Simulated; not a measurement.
MgAu (Pm-3m) under several functionals

Plane-wave DFT with scalar-relativistic PAW potentials. The same structure was relaxed (cell and atoms, symmetry kept) in separate runs at each level. No spin polarisation.

```csv
level,cutoff (eV),k mesh,V (Å³/atom),a (Å),B0 (GPa)
LDA,420,14×14×14,16.688,3.220,–
PBEsol,420,14×14×14,17.291,3.258,93
PBE,420,14×14×14,18.059,3.306,82
```

Q: Where does r2SCAN (500 eV, k mesh 14×14×14) fall?

A: V (Å³/atom) 17.508, a (Å) 3.272, B0 (GPa) 92. Its volume is between those of PBEsol and PBE. The usual order of volumes, LDA < PBEsol < PBE, holds here (16.688, 17.291, 18.059 Å³/atom). As a rule LDA overbinds; PBEsol, built on the gradient expansion of slowly varying densities, lies between LDA and PBE; PBE's stronger gradient term for exchange weakens bonds. r2SCAN lies 3.1 % under PBE in volume. B0 goes from 92.8 to 82.0 GPa as the volume grows by 4.4 %; on one curve with B' = 4.8 the volume alone, B ∝ V^(−B'), would give 75.3 GPa, and the rest of the difference is the functional's own stiffness.

Spin–orbit coupling is left out, which can shift energies with elements as heavy as these.

Timing: 25 of the runs behind this (inputs of 2 atoms) took 1.6 to 36 s of wall time each (median 5.5 s), on 1 to 4 threads of Arm Neoverse V1 (where recorded). Some hosts were shared, and the program was a development build.
